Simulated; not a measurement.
# Cd3Se (P1): convergence with ecutrho ratio

Aim: find how far ecutrho ratio must go before the results for Cd3Se settle, at PBE. This setting moves, with any that are tied to it; all else stays.

Everything below comes from runs of the program. Logs are shortened: lines on timing, memory, paths and dates and some standing lists are left out, and cuts for length are marked.

## 1. The cell of the first run

The typed cell holds 4 atoms: a = 6.737 Å, b = 6.737 Å, c = 6.737 Å, α = 144.73°, β = 144.73°, γ = 50.74°.

The cell comes from a database or a generator and needn't be the stable form of this composition.

The cell isn't the ideal one: atoms moved at random, drawn with an rms of 0.05 Å.

## 2. With ecutrho ratio 4

Input file input.yaml:

```yaml
crystal:
  lattice:
    - [-2.040953, 2.040953, 6.08708]
    - [2.040953, -2.040953, 6.08708]
    - [2.040953, 2.040953, -6.08708]
  atoms:
    - { symbol: Cd, position: [0.502122, 0.516114, 0.020556] }
    - { symbol: Cd, position: [0.255776, 0.753497, 0.502283] }
    - { symbol: Cd, position: [0.747742, 0.247753, 0.491845] }
    - { symbol: Se, position: [0.012349, 0.010573, 0.02108] }
hamiltonian:
  xc: pbe
  pseudopotentials: { kind: paw }
kpoints:
  mp_grid: { grid: [5, 5, 7] }
scf:
  occupations: { method: fermi_dirac, width: 0.1 }
output:
  forces: true
  stress: true
  eigenvalues: true
basis:
  ecutrho_ratio: 4
```

Potentials or basis: built-in PAW.

Command:

```sh
$ dft run input.yaml --threads 2 --pin off --max-ram 5632MiB --backend cpu --events-out ev --progress --plain --runs-dir out
```

Standard output:

```text
Warning: RAYON_NUM_THREADS=2 ignored (pool sized by the plan → 2); use --threads N
basis.fft_grid_basis auto: the FFT boxes are laid along the combinations [[1, 0, 1], [0, 1, 1], [0, 0, 1]] of the cell's own vectors, 4.082, 4.082 and 6.737 Å long. The dense box has 30×30×48 points. Along the cell's own vectors, as sized, it would have 48×48×48, 2.56 times as many. basis.fft_grid_basis: typed keeps the cell's own vectors: state it where this run's energies or levels are differenced outside the engine with another run's, or held beside a run that keeps those vectors.
Engine: dft, aarch64-unknown-linux-gnu
Pseudopotentials: kind: paw
Pseudopotential: Cd, paw, valence charge 20, recommended cutoff 420 eV (normal), Cd.paw
Pseudopotential: Se, paw, valence charge 16, recommended cutoff 420 eV (normal), Se.paw
Functional definition: PBE
  parameter kappa = 0.804
  parameter beta = 0.06672455060314922
  exchange = pbe_x(kappa = kappa, mu = beta*pi^2/3)
  correlation = pbe_c(beta = beta)
Crystal: 4 atoms, lattice volume = 101.423 Å³
Basis set: ecut = 420 eV, 2001 PW (Γ), FFT grids on a1+a3, a2+a3, a3, exchange–correlation on 60×60×96 points (8 copies of the dense FFT grid, shifted against one another)
Bands: 46, of which v1, the nominal top of the filled ones, is band 38 counted from 1 (37 counted from 0)
Symmetry: 1 space group operations
Space group: P1 (ITA 1), of the structure as read, at distance tolerance 4.7e-5 Å
k-points: 88 of 175 (time reversal used)
Non-local potential: Cd, projectors of the file, l = 0: 3, l = 1: 2, l = 2: 2, l = 3: 1
Non-local potential: Se, projectors of the file, l = 0: 2, l = 1: 2, l = 2: 3, l = 3: 1
PAW form: soft (Blöchl's): semilocal exchange-correlation on the pseudo side does not see the compensation charge
PAW one-centre angular grid: Cd, 590 points (default); XC on 64 Gauss nodes
PAW one-centre angular grid: Se, 590 points (default); XC on 64 Gauss nodes
Initial density: superposition of atomic densities (neutral atoms: chi_scale 0, normalization atom), corrected by the library's trained network
Initial wavefunctions: pseudopotential atomic-orbital guess
Functional: x = pbe(κ = 0.804, μ = 0.2195149727645171), c = pbe(β = 0.06672455060314922)
SCF iter   1: F=—  HF=-30232.673237 eV  |F-HF|=—  |Δ(HF+E_count)|=         —  Δρ=2.12e-3  dr2=4.94e-3  ethr=1.77e-3  ⟨swp⟩=6.5  Hψ=14368  notcnv=0  defer=22
preconditioner: auto → Kerker (q_TF=auto, 2.600 Å⁻¹)  [metal: Δε(μ)=0.009 eV  Ē_g=11.924 eV  σ=0.100 eV  W_gap=0.02  n_scr=32 (ndim 8)  ℏωp=23.9 eV  f_vac=0.000  D(μ)=1.17/eV (n_scr^D=2)]
SCF iter   2: F=—  HF=-30232.673543 eV  |F-HF|=—  |Δ(HF+E_count)|=   3.06e-4  Δρ=1.26e-3  dr2=1.91e-3  ethr=6.51e-6  ⟨swp⟩=2.4  Hψ=6343  notcnv=0  defer=41
SCF iter   3: F=—  HF=-30232.673119 eV  |F-HF|=—  |Δ(HF+E_count)|=   4.24e-4  Δρ=2.94e-4  dr2=1.49e-4  ethr=2.51e-6  ⟨swp⟩=2.2  Hψ=5990  notcnv=0  defer=41
SCF iter   4: F=—  HF=-30232.673093 eV  |F-HF|=—  |Δ(HF+E_count)|=   2.69e-5  Δρ=1.59e-4  dr2=5.72e-5  ethr=1.97e-7  ⟨swp⟩=2.0  Hψ=6179  notcnv=0  defer=41
SCF iter   5: F=—  HF=-30232.673079 eV  |F-HF|=—  |Δ(HF+E_count)|=   1.32e-5  Δρ=6.53e-5  dr2=6.10e-6  ethr=7.52e-8  ⟨swp⟩=2.0  Hψ=6211  notcnv=0  defer=41
SCF iter   6: F=—  HF=-30232.673077 eV  |F-HF|=—  |Δ(HF+E_count)|=   2.34e-6  Δρ=2.97e-5  dr2=1.16e-6  ethr=8.02e-9  ⟨swp⟩=2.0  Hψ=6215  notcnv=0  defer=41
SCF iter   7: F=—  HF=-30232.673077 eV  |F-HF|=—  |Δ(HF+E_count)|=   3.50e-9  Δρ=9.10e-6  dr2=2.49e-7  ethr=1.53e-9  ⟨swp⟩=2.0  Hψ=6024  notcnv=0  defer=41
SCF iter   8: F=-30232.673077 eV  HF=-30232.673077 eV  |F-HF|=1.41e-8  |Δ(HF+E_count)|=   3.31e-8  Δρ=3.42e-6  dr2=2.93e-8  ethr=1.32e-10  ⟨swp⟩=8.4  Hψ=14269  notcnv=0
SCF 1 converged in 8 iterations: F = -30232.673077 eV  dr2 = 2.93e-8
SCF converged after 8 iterations
Free energy (F): -30232.673077 eV
Harris-Foulkes:  -30232.673077 eV  (|F-HF|=1.41e-8)
Internal energy: -30232.634545 eV  (E = F + TS)
E sigma→0 (E₀):  -30232.653811 eV
Entropy (-TS):   -0.038532 eV (-9.633 meV/atom)
Fermi energy:    10.677759 eV
--- Per-component energies (eV) ---
  E_band       = -1731.924193
  E_kinetic    = 1631.643944
  E_local      = -12156.582307  (includes V_loc(G=0)·N_el)
  E_nonlocal   = -497.815478
  E_hartree    = 5726.693525
  E_xc         = -633.423211
  E_vxc        = -761.654118  (∫ρ·V_xc dr)
  E_paw        = -14160.114862  (= ΣΔE_a)
  E_vpaw       = -1400.900400  (= ΣTr[D̂ρ^β])
  E_aug_tail   = -0.000543  (compensation charges beyond the density's cutoff)
  E_ewald      = -10143.035612
  E_smearing   = -0.038532  (= −TS)
  E_closure    = -0.000000  (closes the sum)
  Σ components = -30232.673077   (vs F -30232.673077, Δ=0.00e0)
--- Forces (eV/Å), atoms counted from 1 ---
  atom   1  Cd    -0.05084540     0.04650338     0.01641111
  atom   2  Cd    -0.07519602    -0.09716443    -0.01599525
  atom   3  Cd     0.06139395     0.07687781    -0.02895941
  atom   4  Se     0.06464900    -0.02621936     0.02850971
  max |Σ_I F_I| component: 3.39e-5 eV/Å
--- Stress (GPa, compression-positive) ---
       -0.872670      -0.085850       0.011530
       -0.085850      -0.907214       0.002994
        0.011530       0.002994       0.402911
  P = ⅓ Tr σ = -0.4590 GPa (-4.590 kbar)
--- Band table (eV; the first three rows and the last of 88) ---
  k-point 0: bands = ["-91.9272", "-91.9204", "-91.9007", "-53.0085", "-53.0082", "-53.0071", "-52.9697", "-52.9615", "-52.9589", "-52.9583", "-52.9424", "-52.9418", "-36.8005", "-36.7990", "-36.7289", "-36.7278", "-36.7062", "-2.2465", "1.1814", "1.4357", "1.5889", "1.9670", "1.9702", "2.1192", "2.1982", "2.2004", "2.2103", "2.2152", "2.5555", "2.5574", "2.5726", "2.7825", "3.2144", "5.0881", "7.1529", "8.7302", "8.7372", "10.1107", "12.9956", "13.4114", "13.4421", "15.0012", "15.5379", "17.9812", "19.0512", "19.0646"]
  k-point 1: bands = ["-91.9266", "-91.9210", "-91.9007", "-53.0087", "-53.0078", "-52.9984", "-52.9689", "-52.9688", "-52.9622", "-52.9577", "-52.9424", "-52.9419", "-36.8005", "-36.7990", "-36.7289", "-36.7278", "-36.7062", "-2.1044", "1.2961", "1.5784", "1.7533", "1.9262", "2.0746", "2.1048", "2.1525", "2.1869", "2.1968", "2.2347", "2.3941", "2.5027", "2.5666", "2.6888", "2.9742", "5.1886", "7.5452", "7.9768", "8.3151", "11.6255", "11.7625", "11.9234", "14.0629", "15.7563", "16.3042", "17.6538", "18.9671", "19.8515"]
  k-point 2: bands = ["-91.9251", "-91.9224", "-91.9007", "-53.0102", "-53.0081", "-52.9925", "-52.9750", "-52.9672", "-52.9639", "-52.9560", "-52.9425", "-52.9420", "-36.8005", "-36.7988", "-36.7289", "-36.7278", "-36.7061", "-1.8679", "1.4365", "1.8528", "1.9294", "2.0304", "2.0558", "2.0713", "2.1470", "2.1757", "2.2223", "2.2423", "2.3418", "2.3540", "2.4851", "2.5827", "2.7434", "5.6719", "7.4532", "7.9721", "8.3212", "10.4219", "10.4833", "11.8017", "13.8457", "15.3771", "15.9323", "16.8091", "18.4165", "19.5405"]
  k-point 87: bands = ["-91.9249", "-91.9226", "-91.9007", "-53.0104", "-53.0081", "-52.9933", "-52.9728", "-52.9669", "-52.9641", "-52.9573", "-52.9426", "-52.9420", "-36.8005", "-36.7988", "-36.7289", "-36.7278", "-36.7061", "-1.8447", "1.4689", "1.8498", "1.9647", "1.9960", "2.0290", "2.0838", "2.1322", "2.1637", "2.2498", "2.2676", "2.3490", "2.3846", "2.4575", "2.5743", "2.7121", "5.6867", "7.3292", "7.9105", "8.5757", "9.8304", "11.2238", "11.6849", "13.6417", "15.1760", "15.6817", "16.7824", "18.1446", "19.2598"]
```

It took 20 s on 2 threads of Arm Neoverse V1, shared host; peak memory 0.53 GiB.

Results:

```
Free energy            : -30232.6731 eV
Pressure               : -0.5 GPa
Largest force          : 0.124 eV/Å
Band gap on the k mesh : none (metal or under the smearing width)
```

## 3. With ecutrho ratio 5

input.yaml, as its differences from that of step 2:

```diff
@@ -22,2 +22,2 @@
 basis:
-  ecutrho_ratio: 4
+  ecutrho_ratio: 5
```

Potentials or basis: built-in PAW.

Command:

```sh
$ dft run input.yaml --threads 2 --pin off --max-ram 5632MiB --backend cpu --events-out ev --progress --plain --runs-dir out
```

Run time: 20 s. Hardware: 2 threads of Arm Neoverse V1, shared host; peak memory 0.54 GiB.

Results:

```yaml
Free_energy: -30232.6731 eV
Pressure: -0.5 GPa
Largest_force: 0.124 eV/Å
Band_gap_on_the_k_mesh: none (metal or under the smearing width)
```

## 4. With ecutrho ratio 6

input.yaml, as its differences from that of step 3:

```diff
@@ -22,2 +22,2 @@
 basis:
-  ecutrho_ratio: 5
+  ecutrho_ratio: 6
```

Command:

```sh
$ dft run input.yaml --threads 2 --pin off --max-ram 5632MiB --backend cpu --events-out ev --progress --plain --runs-dir out
```

Wall time 20 s (2 threads of Arm Neoverse V1, shared host); peak memory 0.55 GiB.

Results:

* Free energy: -30232.6731 eV
* Pressure: -0.5 GPa
* Largest force: 0.124 eV/Å
* Band gap on the k mesh: none (metal or under the smearing width)

## 5. With ecutrho ratio 8

input.yaml, as its differences from that of step 4:

```diff
@@ -22,2 +22,2 @@
 basis:
-  ecutrho_ratio: 6
+  ecutrho_ratio: 8
```

Command:

```sh
$ dft run input.yaml --threads 2 --pin off --max-ram 5632MiB --backend cpu --events-out ev --progress --plain --runs-dir out
```

Run time: 20 s. Hardware: 2 threads of Arm Neoverse V1, shared host; peak memory 0.58 GiB.

It converged, with:

```
Free energy            : -30232.6731 eV
Pressure               : -0.5 GPa
Largest force          : 0.124 eV/Å
Band gap on the k mesh : none (metal or under the smearing width)
```

## 6. With ecutrho ratio 10

input.yaml, as its differences from that of step 5:

```diff
@@ -22,2 +22,2 @@
 basis:
-  ecutrho_ratio: 8
+  ecutrho_ratio: 10
```

Potentials or basis: built-in PAW.

Command:

```sh
$ dft run input.yaml --threads 2 --pin off --max-ram 5632MiB --backend cpu --events-out ev --progress --plain --runs-dir out
```

Wall time 20 s (2 threads of Arm Neoverse V1, shared host); peak memory 0.62 GiB.

Results (log left out):

| Property | Result |
| --- | --- |
| Free energy | -30232.6731 eV |
| Pressure | -0.5 GPa |
| Largest force | 0.124 eV/Å |
| Band gap on the k mesh | none (metal or under the smearing width) |

## 7. With ecutrho ratio 12

input.yaml, as its differences from that of step 6:

```diff
@@ -22,2 +22,2 @@
 basis:
-  ecutrho_ratio: 10
+  ecutrho_ratio: 12
```

Command:

```sh
$ dft run input.yaml --threads 2 --pin off --max-ram 5632MiB --backend cpu --events-out ev --progress --plain --runs-dir out
```

It took 20 s on 2 threads of Arm Neoverse V1, shared host; peak memory 0.65 GiB.

Results (log left out):

```
Free energy            : -30232.6731 eV
Pressure               : -0.5 GPa
Largest force          : 0.124 eV/Å
Band gap on the k mesh : none (metal or under the smearing width)
```

## 8. Summary

```tsv
ecutrho ratio	energy less the tightest run, at zero smearing (meV/atom)	SCF cycles	CPU time (s)	peak memory (GiB)
4	0.00	8	39	0.53
5	0.00	8	39	0.54
6	0.00	8	39	0.55
8	0.00	8	40	0.58
10	0.00	8	40	0.62
12	0.00	8	40	0.65
```

Against the tightest run, the energy stays within 1 meV/atom from 4 on. The tightest run that finished is the yardstick and may itself not be fully converged.
